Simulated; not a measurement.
Crystal: CuI.

```
I Cu
1.0
     4.31000    0.00000    0.00000
    -2.15500    3.73257    0.00000
     0.00000    0.00000    7.09000
I Cu
2 2
Direct
  0.66667 0.33333 0.88500
  0.33333 0.66667 0.38500
  0.66667 0.33333 0.50000
  0.33333 0.66667 0.00000
```

Measurements of this composition are mostly on another form, of space group No. 216.

Base run:

```yaml
Program: an electronic-structure code
Functional: LDA
Potentials_or_basis: built-in PAW
Cutoff: "420 eV (not typed: the program's choice for these potentials)"
k_mesh: 7 × 7 × 4
Occupations: fermi-dirac, width 0.05 eV
Spin: no spin polarisation
```

Its results: band gap on the k mesh 0.92 eV, direct; pressure -5.0 GPa; largest force 0.109 eV/Å.

Question: The run is repeated on the same cell with these changes: functional from LDA to PBE. What comes out?

Answer: Band gap on the k mesh 1.10 eV, direct; pressure -0.4 GPa; largest force 0.146 eV/Å.

PBE binds less tightly than LDA, so the same cell stands under more pressure.

Caveats: spin-orbit coupling is left out, which moves the levels of the heavy elements; the PAW data sets come from PBE, with cores solved anew for the run's functional, which leaves a small shift of forces and pressure (some runs).

Wall times with 4 atoms in the input: PBE band structure, 25 s on 2 threads of Intel Xeon at 2.7 GHz; LDA band structure, 57 s on one thread of Intel Xeon at 2.3 GHz. Each time covers all that its run computed. The hosts were shared, and the program was a development build.
